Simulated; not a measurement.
**LuCuS₂ (P3m1): zone-centre phonons and dielectric response**

Perturbation theory with PBEsol in a PAW code on the PBEsol cell, ground state and force constants on a 6×6×4 mesh. No spin polarisation and no zero-point or thermal motion.

The symmetry is P3m1 (No. 156, trigonal); a = 3.799 Å, c = 5.989 Å in the conventional setting, 18.72 Å³ an atom. Lu has 6 S at 2.60–2.72 Å; Cu has 4 S at 2.27–2.30 Å; S has 1 Cu at 2.27 Å and 3 Lu at 2.60 Å; S has 3 Cu at 2.30 Å and 3 Lu at 2.72 Å.

```cif
data_structure
_symmetry_space_group_name_H-M 'P3m1'
_symmetry_Int_Tables_number 156
_cell_length_a 3.7991
_cell_length_b 3.7991
_cell_length_c 5.9893
_cell_angle_alpha 90.000
_cell_angle_beta 90.000
_cell_angle_gamma 120.000
_cell_volume 74.86
loop_
_atom_site_label
_atom_site_type_symbol
_atom_site_symmetry_multiplicity
_atom_site_Wyckoff_symbol
_atom_site_fract_x
_atom_site_fract_y
_atom_site_fract_z
_atom_site_occupancy
Lu1 Lu 1 b 0.33333 0.66667 0.00529 1
Cu1 Cu 1 c 0.66667 0.33333 0.39247 1
S1 S 1 c 0.66667 0.33333 0.77082 1
S2 S 1 a 0.00000 0.00000 0.27442 1
```

Optical modes without the longitudinal term:

| ω (cm⁻¹) | degeneracy | IR intensity, summed over the level ((D/Å)²/amu) |
| --- | --- | --- |
| 88 | 2 | 1.06 |
| 163 | 1 | 0.04 |
| 212 | 2 | 19.08 |
| 238 | 1 | 4.03 |
| 261 | 2 | 1.84 |
| 349 | 1 | 2.09 |

The zone-centre optical frequencies run from 88 to 349 cm⁻¹, none imaginary (the rest of the zone wasn't tested). With the long-range field the highest mode reaches 361 cm⁻¹. The program warns that the force constants, and all that is formed from them, aren't settled on this k mesh. Of the real levels 6 are infrared active, the strongest at 212 cm⁻¹.

ε∞: 9.30 along x and y, 8.85 along z. With the ions relaxed, ε⁰ is 17.6 along x and y, 11.4 along z. Born charges, averaged over directions: Lu +3.83, Cu +0.61, S -2.29 to -2.15 e.

For comparison, on the r2SCAN cell the mean ε∞ is 7.68 with r2SCAN (ground state on 6×6×4; least gap 1.63 eV), 8.61 with PBE (ground state on 6×6×4; least gap 1.35 eV).

The runs are scalar-relativistic, without spin-orbit coupling.

Run times: 8 timed runs behind this took 10 s to 4.7 min of wall time each (median 67 s), on 2 threads of Intel Xeon Platinum 8488C (Sapphire Rapids). Of these: PBE band structure (4 atoms), 10 s; r2SCAN single point (4 atoms), 17 s; PBE relaxation (4 atoms), 41 s; PBEsol relaxation (4 atoms), 48 s; r2SCAN relaxation (4 atoms), 86 s; PBEsol phonon run, 2 min. Launch command: `dft run input.yaml --threads 2 --pin off --max-ram 2211MiB --backend cpu --events-out ev --progress --plain --runs-dir out`. This isn't a like-for-like benchmark. The hosts were shared, so the times are rough. The program was a development build.
